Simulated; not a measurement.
# TaC (Fm-3m) in the unnamed code: a series of runs

One crystal, TaC, is run at these levels: LDA; tasks: single point, equation of state.

All numbers are computed with the unnamed code; they aren't measurements. Logs are shortened: lines on timing, memory, paths and dates and some standing lists are left out, and cuts for length are marked.

### 1 The structure

The structure is cubic, space group Fm-3m (No. 225). Conventional cell: a = 4.446 Å, b = 4.446 Å, c = 4.446 Å, α = 90.00°, β = 90.00°, γ = 90.00°. Around Ta (site symmetry m-3m) lie 6 C at 2.22 Å. C (site symmetry m-3m) is surrounded by 6 Ta at 2.22 Å.

### 2 Single point, LDA, 10.33 Å³/atom (volume scaled by 0.94)

input.yaml reads:

```yaml
crystal:
  lattice:
    - [0.0, 2.1776199197, 2.1776199197]
    - [2.1776199197, 0.0, 2.1776199197]
    - [2.1776199197, 2.1776199197, 0.0]
  atoms:
    - { symbol: Ta, position: [0.0, 0.0, 0.0] }
    - { symbol: C, position: [0.5, 0.5, 0.5] }
hamiltonian:
  xc: lda
  pseudopotentials: { kind: paw, xc_functional: lda, accuracy: standard }
kpoints:
  mp_grid: { grid: [10, 10, 10] }
scf:
  occupations: { method: fermi_dirac, width: 0.05 }
output:
  forces: true
  stress: true
  eigenvalues: true
```

Potentials or basis: JTH PAW LDA.

Started as:

```bash
> dft run input.yaml --threads 2 --pin off --max-ram 5120MiB --backend cpu --events-out ev --progress --plain --runs-dir out
```

The program printed:

```text
Warning: the checks of this Ta dataset prove no rule for summing its radial tables, as where they were carried onto another mesh than they were made on, and Gregory's rule is taken, under which a leading mesh point left out moves its sums only by what lay on the interval it spanned. That does not make them correct, and they differ from Quantum ESPRESSO's on this file; a re-export a fraction of a mesh step off can move them. hamiltonian.pseudopotentials.radial_quadrature: simpson_from_first_knot sums it by `pw.x`'s rule; on a PAW file no value gives `pw.x`'s numbers. What more to know: hamiltonian.pseudopotentials.radial_quadrature, in the input reference
Warning: the checks of this C dataset prove no rule for summing its radial tables, as where they were carried onto another mesh than they were made on, and Gregory's rule is taken, under which a leading mesh point left out moves its sums only by what lay on the interval it spanned. That does not make them correct, and they differ from Quantum ESPRESSO's on this file; a re-export a fraction of a mesh step off can move them. hamiltonian.pseudopotentials.radial_quadrature: simpson_from_first_knot sums it by `pw.x`'s rule; on a PAW file no value gives `pw.x`'s numbers. What more to know: hamiltonian.pseudopotentials.radial_quadrature, in the input reference
Warning: RAYON_NUM_THREADS=2 ignored (pool sized by the plan → 2); use --threads N
Engine: dft, aarch64-unknown-linux-gnu
Pseudopotentials: kind: paw
Pseudopotential: Ta, paw, valence charge 13, recommended cutoff 1290 eV (normal), Ta.paw
Pseudopotential: C, paw, valence charge 4, recommended cutoff 780 eV (normal), C.paw
Functional definition: SPW92
  exchange = slater_x
  correlation = pw_c
Crystal: 2 atoms, lattice volume = 20.653 Å³
Basis set: ecut = 1290 eV, 2109 PW (Γ)
Bands: 13, of which v1, the nominal top of the filled ones, is band 9 counted from 1 (8 counted from 0)
Symmetry: 48 space group operations
Space group: Fm-3m (ITA 225), of the structure as read, at distance tolerance 2.7e-5 Å
k-points: 47 of 1000
Non-local potential: Ta, projectors of the file, l = 0: 2, l = 1: 2, l = 2: 2
Non-local potential: C, projectors of the file, l = 0: 2, l = 1: 2
PAW form: compensated (Kresse and Joubert's): semilocal exchange-correlation on the pseudo side sees the compensation charge
PAW one-centre angular grid: Ta, 590 points (default); XC on 96 Gauss nodes
PAW one-centre angular grid: C, 110 points (default); XC on 64 Gauss nodes
Initial density: superposition of atomic densities (chi_scale 0.1, normalization cell, long waves kept (reshape's long-wave potential 0.00 eV rms))
Initial wavefunctions: pseudopotential atomic-orbital guess
Functional: x = slater, c = lda
SCF iter   1: F=—  HF=-9888.307293 eV  |F-HF|=—  |Δ(HF+E_count)|=         —  Δρ=1.24e-1  dr2=4.28e0  ethr=3.10e-3  ⟨swp⟩=7.1  Hψ=4239  notcnv=0
preconditioner: auto → none  [insulator: Δε(μ)=0.195 eV  Ē_g=11.678 eV  σ=0.050 eV  W_gap=0.74  n_scr=8 (ndim 8)  ℏωp=24.5 eV  f_vac=0.000  D(μ)=0.36/eV (n_scr^D=0)  ε∞_Penn≈5.4]
SCF iter   2: F=—  HF=-9887.229934 eV  |F-HF|=—  |Δ(HF+E_count)|=    1.08e0  Δρ=3.43e-2  dr2=3.26e-1  ethr=3.10e-3  ⟨swp⟩=2.5  Hψ=1341  notcnv=0  defer=9
SCF iter   3: F=—  HF=-9887.135223 eV  |F-HF|=—  |Δ(HF+E_count)|=   9.47e-2  Δρ=4.49e-3  dr2=1.98e-3  ethr=1.92e-3  ⟨swp⟩=2.2  Hψ=995  notcnv=0  defer=9
SCF iter   4: F=—  HF=-9887.134330 eV  |F-HF|=—  |Δ(HF+E_count)|=   8.93e-4  Δρ=6.87e-4  dr2=5.31e-5  ethr=1.17e-5  ⟨swp⟩=2.2  Hψ=894  notcnv=0  defer=9
SCF iter   5: F=—  HF=-9887.134319 eV  |F-HF|=—  |Δ(HF+E_count)|=   1.10e-5  Δρ=7.89e-5  dr2=2.92e-7  ethr=3.12e-7  ⟨swp⟩=2.3  Hψ=857  notcnv=0  defer=9
SCF iter   6: F=-9887.134319 eV  HF=-9887.134319 eV  |F-HF|=1.88e-9  |Δ(HF+E_count)|=   1.97e-7  Δρ=7.43e-6  dr2=4.88e-9  ethr=5.88e-10  ⟨swp⟩=6.9  Hψ=3413  notcnv=0
SCF 1 converged in 6 iterations: F = -9887.134319 eV  dr2 = 4.88e-9
SCF converged after 6 iterations
Free energy (F): -9887.134319 eV
Harris-Foulkes:  -9887.134319 eV  (|F-HF|=1.88e-9)
Internal energy: -9887.132311 eV  (E = F + TS)
E sigma→0 (E₀):  -9887.133315 eV
Entropy (-TS):   -0.002008 eV (-1.004 meV/atom)
Fermi energy:    20.806425 eV
--- Per-component energies (eV) ---
  E_band       = -49.750129
  E_kinetic    = 258.427918
  E_local      = 94.586956  (includes V_loc(G=0)·N_el)
  E_nonlocal   = -356.369003
  E_hartree    = 198.512241
  E_xc         = -431.705798
  E_vxc        = -346.620027  (∫ρ·V_xc dr)
  E_paw        = -8061.037869  (= ΣΔE_a)
  E_vpaw       = -96.799451  (= ΣTr[D̂ρ^β])
  E_aug_tail   = 0.000106  (compensation charges beyond the density's cutoff)
  E_ewald      = -1589.546863
  E_smearing   = -0.002008  (= −TS)
  E_closure    = -0.000000  (closes the sum)
  Σ components = -9887.134319   (vs F -9887.134319, Δ=0.00e0)
--- Forces (eV/Å), atoms counted from 1 ---
  atom   1  Ta    -0.00000000     0.00000000    -0.00000000
  atom   2  C      0.00000000    -0.00000000    -0.00000000
  max |Σ_I F_I| component: 3.32e-30 eV/Å
--- Stress (GPa, compression-positive) ---
       15.055062       0.000000      -0.000000
        0.000000      15.055062       0.000000
       -0.000000      -0.000000      15.055062
  P = ⅓ Tr σ = 15.0551 GPa (150.551 kbar)
--- Band table (eV; the first three rows and the last of 47) ---
  k-point 0: bands = ["-47.6792", "-13.9053", "-13.9053", "-13.9053", "5.7932", "19.4063", "19.4063", "19.4063", "20.4122", "20.4122", "20.4122", "21.6057", "21.6057"]
  k-point 1: bands = ["-47.6730", "-13.9999", "-13.9145", "-13.9145", "6.1034", "18.1977", "18.6607", "18.6607", "20.0104", "20.0104", "21.0714", "23.3620", "23.3620"]
  k-point 2: bands = ["-47.6568", "-14.2405", "-13.9384", "-13.9384", "6.9669", "16.3852", "17.1602", "17.1602", "20.7643", "20.7643", "21.6986", "25.8553", "25.8553"]
  k-point 46: bands = ["-47.5926", "-14.5570", "-14.4027", "-14.2397", "8.8340", "15.6365", "15.7133", "15.8963", "21.6418", "23.5995", "25.4105", "26.2391", "28.2095"]
```

Run time: 1.5 s. Hardware: 2 threads of Arm Neoverse V2, shared host; peak memory 0.35 GiB.

Results:

```
Free energy            : -9887.1343 eV
Pressure               : 15.1 GPa
Band gap on the k mesh : none (metal or under the smearing width)
```

### 3 Single point, LDA, 10.55 Å³/atom (volume scaled by 0.96)

input.yaml: that of step 2 with these lines changed.

```diff
@@ -2,5 +2,5 @@
   lattice:
-    - [0.0, 2.1776199197, 2.1776199197]
-    - [2.1776199197, 0.0, 2.1776199197]
-    - [2.1776199197, 2.1776199197, 0.0]
+    - [0.0, 2.1929557765, 2.1929557765]
+    - [2.1929557765, 0.0, 2.1929557765]
+    - [2.1929557765, 2.1929557765, 0.0]
   atoms:
@@ -19 +19,5 @@
   eigenvalues: true
+  write_density: true
+  write_potential: true
+  elf: true
+  volumetric_format: npy
```

Potentials or basis: JTH PAW LDA.

Started as:

```bash
> dft run input.yaml --threads 2 --pin off --max-ram 5120MiB --backend cpu --events-out ev --progress --plain --runs-dir out
```

Run time: 1.9 s. Hardware: 2 threads of Arm Neoverse V2, shared host; peak memory 0.36 GiB.

Results (log left out):

```yaml
Free_energy: -9887.1637 eV
Pressure: 6.6 GPa
Band_gap_on_the_k_mesh: none (metal or under the smearing width)
```

### 4 Single point, LDA, 10.77 Å³/atom (volume scaled by 0.98)

input.yaml reads:

```yaml
crystal:
  lattice:
    - [0.0, 2.2080800874, 2.2080800874]
    - [2.2080800874, 0.0, 2.2080800874]
    - [2.2080800874, 2.2080800874, 0.0]
  atoms:
    - { symbol: Ta, position: [0.0, 0.0, 0.0] }
    - { symbol: C, position: [0.5, 0.5, 0.5] }
hamiltonian:
  xc: lda
  pseudopotentials: { kind: paw, xc_functional: lda, accuracy: standard }
kpoints:
  mp_grid: { grid: [10, 10, 10] }
scf:
  occupations: { method: fermi_dirac, width: 0.05 }
output:
  forces: true
  stress: true
  eigenvalues: true
```

Started as:

```bash
> dft run input.yaml --threads 2 --pin off --max-ram 5120MiB --backend cpu --events-out ev --progress --plain --runs-dir out
```

Run time: 1.5 s. Hardware: 2 threads of Arm Neoverse V2, shared host; peak memory 0.35 GiB.

Results (log left out):

- Free energy: -9887.1710 eV
- Pressure: -1.1 GPa
- Band gap on the k mesh: none (metal or under the smearing width)

### 5 Single point, LDA, 10.99 Å³/atom

input.yaml: that of step 4 with these lines changed.

```diff
@@ -2,5 +2,5 @@
   lattice:
-    - [0.0, 2.2080800874, 2.2080800874]
-    - [2.2080800874, 0.0, 2.2080800874]
-    - [2.2080800874, 2.2080800874, 0.0]
+    - [0.0, 2.223, 2.223]
+    - [2.223, 0.0, 2.223]
+    - [2.223, 2.223, 0.0]
   atoms:
@@ -19 +19,5 @@
   eigenvalues: true
+  write_density: true
+  write_potential: true
+  elf: true
+  volumetric_format: npy
```

Started as:

```bash
> dft run input.yaml --threads 2 --pin off --max-ram 5120MiB --backend cpu --events-out ev --progress --plain --runs-dir out
```

Wall time 2 s (2 threads of Arm Neoverse V2, shared host); peak memory 0.36 GiB.

Results (log left out):

```yaml
Free_energy: -9887.1585 eV
Pressure: -8.0 GPa
Band_gap_on_the_k_mesh: none (metal or under the smearing width)
```

### 6 Single point, LDA, 11.21 Å³/atom (volume scaled by 1.02)

input.yaml: that of step 5 with these lines changed.

```diff
@@ -2,5 +2,5 @@
   lattice:
-    - [0.0, 2.223, 2.223]
-    - [2.223, 0.0, 2.223]
-    - [2.223, 2.223, 0.0]
+    - [0.0, 2.2377222834, 2.2377222834]
+    - [2.2377222834, 0.0, 2.2377222834]
+    - [2.2377222834, 2.2377222834, 0.0]
   atoms:
@@ -19,5 +19 @@
   eigenvalues: true
-  write_density: true
-  write_potential: true
-  elf: true
-  volumetric_format: npy
```

Potentials or basis: JTH PAW LDA.

Started as:

```bash
> dft run input.yaml --threads 2 --pin off --max-ram 5120MiB --backend cpu --events-out ev --progress --plain --runs-dir out
```

It took 1.5 s on 2 threads of Arm Neoverse V2, shared host; peak memory 0.35 GiB.

It converged, with:

```
Free energy            : -9887.1280 eV
Pressure               : -14.1 GPa
Band gap on the k mesh : none (metal or under the smearing width)
```

### 7 Single point, LDA, 11.42 Å³/atom (volume scaled by 1.04)

input.yaml: that of step 6 with these lines changed.

```diff
@@ -2,5 +2,5 @@
   lattice:
-    - [0.0, 2.2377222834, 2.2377222834]
-    - [2.2377222834, 0.0, 2.2377222834]
-    - [2.2377222834, 2.2377222834, 0.0]
+    - [0.0, 2.2522533547, 2.2522533547]
+    - [2.2522533547, 0.0, 2.2522533547]
+    - [2.2522533547, 2.2522533547, 0.0]
   atoms:
@@ -19 +19,5 @@
   eigenvalues: true
+  write_density: true
+  write_potential: true
+  elf: true
+  volumetric_format: npy
```

Started as:

```bash
> dft run input.yaml --threads 2 --pin off --max-ram 5120MiB --backend cpu --events-out ev --progress --plain --runs-dir out
```

Wall time 2.1 s (2 threads of Arm Neoverse V2, shared host); peak memory 0.36 GiB.

The run converged. Its results:

| Property | Result |
| --- | --- |
| Free energy | -9887.0814 eV |
| Pressure | -19.7 GPa |
| Band gap on the k mesh | none (metal or under the smearing width) |

### 8 Single point, LDA, 11.64 Å³/atom (volume scaled by 1.06)

input.yaml: that of step 7 with these lines changed.

```diff
@@ -2,5 +2,5 @@
   lattice:
-    - [0.0, 2.2522533547, 2.2522533547]
-    - [2.2522533547, 0.0, 2.2522533547]
-    - [2.2522533547, 2.2522533547, 0.0]
+    - [0.0, 2.2665993042, 2.2665993042]
+    - [2.2665993042, 0.0, 2.2665993042]
+    - [2.2665993042, 2.2665993042, 0.0]
   atoms:
```

Started as:

```bash
> dft run input.yaml --threads 2 --pin off --max-ram 5120MiB --backend cpu --events-out ev --progress --plain --runs-dir out
```

Wall time 2.1 s (2 threads of Arm Neoverse V2, shared host); peak memory 0.36 GiB.

The run converged. Its results:

| Quantity | Value |
| --- | --- |
| Free energy | -9887.0204 eV |
| Pressure | -24.7 GPa |
| Band gap on the k mesh | none (metal or under the smearing width) |

### 9 Equation of state, LDA

Potentials or basis: JTH PAW LDA.

No new run: the results of the series are fitted here.

Results:

| Quantity | Value |
| --- | --- |
| Equilibrium volume | 10.73 Å³/atom |
| Bulk modulus | 360 GPa |
| Pressure derivative of the bulk modulus | 4.2 |

Energy against volume, from the lowest point:
| volume (Å³/atom) | energy (meV/atom) |
| --- | --- |
| 10.326 | 18.36 |
| 10.546 | 3.65 |
| 10.766 | 0.00 |
| 10.985 | 6.29 |
| 11.205 | 21.53 |
| 11.425 | 44.81 |
| 11.645 | 75.32 |

The run has no spin-orbit coupling, so splittings on Ta are missing. Zero-point motion and thermal expansion aren't in these numbers.
